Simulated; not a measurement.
**GdSF under several functionals and dispersion corrections (calculated)**

Starting cell:

```
Gd S F
1.0
     3.82490    0.00000    0.00000
     0.00000    3.82490    0.00000
     0.00000    0.00000    6.87010
Gd S F
2 2 2
Direct
  0.50000 0.00000 0.23061
  0.00000 0.50000 0.76939
  0.50000 0.00000 0.64419
  0.00000 0.50000 0.35581
  0.00000 0.00000 0.00000
  0.50000 0.50000 0.00000
```

Plane waves and PAW, scalar-relativistic (no spin–orbit coupling), 6×6×4 k-mesh. Spin-polarised, started with parallel moments of up to 7.6 μB. In the setting of the table the starting cell (space group P4/nmm) has 3.825 × 3.825 × 6.870 Å. Each functional was followed to zero pressure with shape and atoms relaxed, then fitted over four more volumes within ±4 % of it.

**Question.** Order the functionals by equilibrium volume, smallest first.
A. r2SCAN + rVV10 +U (Gd: 4.0 eV)
B. rPW86-PBE + rVV10 +U (Gd: 6.0 eV)
C. r2SCAN +U (Gd: 4.0 eV)

**Answer.** A (16.68 Å³/atom), C (16.88 Å³/atom), B (17.27 Å³/atom).

**Question.** What are the cells and stiffnesses?

**Answer.** 
```csv
functional,V0 (Å³/atom),cell,B0 (GPa),B′ from the pressures,gap on the mesh,largest moment in an atom's sphere (μB),cutoff (eV)
rPW86-PBE + rVV10 +U (Gd: 6.0 eV),17.27,3.868 × 3.868 × 6.927 Å,106,4.4,1.09 eV,"6.92, parallel",420
r2SCAN + rVV10 +U (Gd: 4.0 eV),16.68,3.826 × 3.826 × 6.839 Å,115,4.3,1.35 eV,"6.95, parallel",500
r2SCAN +U (Gd: 4.0 eV),16.88,3.840 × 3.840 × 6.869 Å,111,4.3,1.41 eV,"6.95, parallel",500
```

The volumes span 3.5 %, from r2SCAN + rVV10 +U (Gd: 4.0 eV) to rPW86-PBE + rVV10 +U (Gd: 6.0 eV), and the stiffness falls as the cell grows. Adding rVV10 to r2SCAN pulls the cell in by 1.2 %.

Caveats: gaps at these levels are rough, and mostly too small; not tested for a lower state; only parallel moments were run, and the real order may differ; state of the open shells carried from another run.

Points behind the fit for r2SCAN + rVV10 +U (Gd: 4.0 eV):

| V (Å³/atom) | E − Emin (meV/atom) | P (GPa) |
| --- | --- | --- |
| 16.017 | 10.35 | 5.15 |
| 16.351 | 2.50 | 2.44 |
| 16.684 | 0.00 | 0.01 |
| 17.018 | 2.31 | -2.19 |
| 17.352 | 8.95 | -4.15 |

Timing: 21 of the runs behind this (inputs of 6 atoms) took 2.4 to 36 s of wall time each (median 25 s), on 8 threads of Arm Neoverse V2. Of these: PBE+U single point (2 runs), 2.4 to 3 s each; PBE+U fixed-volume relaxation, 9.2 s; r2SCAN+U fixed-volume relaxation (6 runs), 20 to 32 s each. Launch command: `dft run input.yaml --threads 8 --pin off --max-ram 12288MiB --backend cpu --events-out ev --progress --plain --runs-dir out`. This isn't a like-for-like benchmark. The hosts were shared with other jobs. The program was a development build.
